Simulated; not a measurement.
**An input for CaTi4P6O24**

```yaml
crystal:
  lattice:
    - [4.2808932502, 2.4715748704, 7.3669722146]
    - [-4.2808932502, 2.4715748704, 7.3669722146]
    - [0.0, -4.9431497408, 7.3669722146]
  atoms:
    - { symbol: Ca, position: [0.0, 0.0, 0.0], spin: 0.2 }
    - { symbol: Ti, position: [0.639991, 0.639991, 0.639991], spin: 0.2 }
    - { symbol: Ti, position: [0.85157, 0.85157, 0.85157], spin: 0.2 }
    - { symbol: Ti, position: [0.14843, 0.14843, 0.14843], spin: 0.2 }
    - { symbol: Ti, position: [0.360009, 0.360009, 0.360009], spin: 0.2 }
    - { symbol: P, position: [0.460004, 0.753054, 0.029943], spin: 0.2 }
    - { symbol: P, position: [0.029943, 0.460004, 0.753054], spin: 0.2 }
    - { symbol: P, position: [0.753054, 0.029943, 0.460004], spin: 0.2 }
    - { symbol: P, position: [0.539996, 0.246946, 0.970057], spin: 0.2 }
    - { symbol: P, position: [0.970057, 0.539996, 0.246946], spin: 0.2 }
    - { symbol: P, position: [0.246946, 0.970057, 0.539996], spin: 0.2 }
    - { symbol: O, position: [0.197318, 0.461436, 0.563218], spin: 0.2 }
    - { symbol: O, position: [0.563218, 0.197318, 0.461436], spin: 0.2 }
    - { symbol: O, position: [0.461436, 0.563218, 0.197318], spin: 0.2 }
    - { symbol: O, position: [0.802682, 0.538564, 0.436782], spin: 0.2 }
    - { symbol: O, position: [0.436782, 0.802682, 0.538564], spin: 0.2 }
    - { symbol: O, position: [0.538564, 0.436782, 0.802682], spin: 0.2 }
    - { symbol: O, position: [0.734809, 0.089458, 0.917508], spin: 0.2 }
    - { symbol: O, position: [0.917508, 0.734809, 0.089458], spin: 0.2 }
    - { symbol: O, position: [0.089458, 0.917508, 0.734809], spin: 0.2 }
    - { symbol: O, position: [0.265191, 0.910542, 0.082492], spin: 0.2 }
    - { symbol: O, position: [0.082492, 0.265191, 0.910542], spin: 0.2 }
    - { symbol: O, position: [0.196595, 0.004636, 0.378665], spin: 0.2 }
    - { symbol: O, position: [0.004636, 0.378665, 0.196595], spin: 0.2 }
    - { symbol: O, position: [0.378665, 0.196595, 0.004636], spin: 0.2 }
    - { symbol: O, position: [0.803405, 0.995364, 0.621335], spin: 0.2 }
    - { symbol: O, position: [0.995364, 0.621335, 0.803405], spin: 0.2 }
    - { symbol: O, position: [0.621335, 0.803405, 0.995364], spin: 0.2 }
    - { symbol: O, position: [0.848773, 0.485043, 0.745781], spin: 0.2 }
    - { symbol: O, position: [0.485043, 0.745781, 0.848773], spin: 0.2 }
    - { symbol: O, position: [0.745781, 0.848773, 0.485043], spin: 0.2 }
    - { symbol: O, position: [0.151227, 0.514957, 0.254219], spin: 0.2 }
    - { symbol: O, position: [0.514957, 0.254219, 0.151227], spin: 0.2 }
    - { symbol: O, position: [0.254219, 0.151227, 0.514957], spin: 0.2 }
    - { symbol: O, position: [0.910542, 0.082492, 0.265191], spin: 0.2 }
kpoints:
  mp_grid: { grid: [3, 3, 3] }
scf:
  occupations: { method: fermi_dirac, width: 0.02 }
hamiltonian:
  xc: pbe
  pseudopotentials: { kind: nc, accuracy: standard }
output:
  forces: true
  stress: true
  populations: true
  efg:
    quadrupole_moments_barn: { Ca: -0.0408, Ti: 0.247, O: -0.02558 }
    contact_densities: true
basis:
  ecutwfc: "25.7 Ry"
magnetization:
  spin_polarized: true
```

```sh
dft run input.yaml --threads 1 --pin off --max-ram 2560MiB --backend cpu --events-out ev --progress --plain --runs-dir out
```

**Question.** What happens when this input is run?

**Answer.** The input was rejected before any iteration. The program says:

```
Error: output.efg without hamiltonian.pseudopotentials.kind: paw|paw_fr|all_electron or hamiltonian.pseudopotentials.kind: all_electron — the all-electron EFG reconstruction needs the PAW one-centre densities; drop the efg request, or set kind: paw (paw_fr under spin-orbit coupling) (under a functional that reads the kinetic-energy density, kind: paw is refused in some combinations and carries risks of its own in the rest: see hamiltonian.xc for the refusals and hamiltonian.pseudopotentials.kind for the risks, both in the input reference; kind: paw is refused beside gw.static_remainder)
```

Against a sound input the change was `basis.ecutwfc`: not typed → 25.7 Ry; `hamiltonian.pseudopotentials`: {kind: paw} → {kind: nc, accuracy: standard}; `magnetization`: not typed → {spin_polarized: true}. The message points to `hamiltonian.pseudopotentials`.

With the sound settings the run converges and gives V_zz (10²¹ V/m²) Ca -4.93 (η 0.00), Ti2 1.19 (η 0.00), Ti3 -0.26 (η 0.00), P 1.13 (η 0.64), O12 9.56 (η 0.10), O18 9.56 (η 0.40), among others; a site carries the number of its first atom in the input.
